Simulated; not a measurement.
# SiO2: the gap under strain

SiO2, C222_1, a = 4.992 Å, b = 8.839 Å, c = 8.324 Å. This isn't the usual stable structure of the compound. The program: PBEsol, PAW, 420 eV, Γ-centred 6×4×6 mesh on 12 atoms, Gaussian smearing 0.02 eV; no spin polarisation. Series: biaxial strain in the a-b plane, c and atoms relaxed; x is the strain in per cent. The axes a, b, c are those of the computed cell (4.992, 8.324, 5.075 Å), along [-1 0 0], [0 0 -1], [1 -1 0] of the cell named above. The gap is sought over the whole zone.

| x (%) | gap y (eV) |
| --- | --- |
| -2.0 | ? |
| -1.0 | 5.629 |
| 0.0 | 5.592 |
| 1.0 | 5.553 |
| 2.0 | 5.516 |

**Question.** Fit y = E0 + c1 x + c2 x² to the other rows, give the deformation potential for this strain, and predict the missing gap.

**Answer.** Least squares on the rows shown. y = 5.5914 − 0.037800 x + 0 x². The deformation potential is 100 c1 = -3.78 eV per unit strain. At x = -2.0 the fit asked for gives 5.667 eV. The run gave 5.647 eV, so the fit is 0.020 eV too high, 15 % of the span of the series, against an rms of 0.0004 eV on the fitted rows. The row lies outside the fitted range. With a term in x³ added, a fit to the same known rows (none to spare) predicts 5.660 eV, which recovers part of the miss; the known rows don't hold the rest.

Semilocal functionals give gaps under the measured ones; changes of the gap mostly carry over better.

Timing: 10 of the runs behind this (inputs of 12 atoms) needed 15 s to 3.1 min of wall time each (median 76 s), on 2 threads of AMD EPYC 7B13 (Zen 3). Of these: PBEsol single point, 15 s; PBEsol cell relaxation (4 runs), 2.5 to 3.1 min each. Each time covers all that its run computed. The hosts were shared, so the times are rough. The program was a development build.
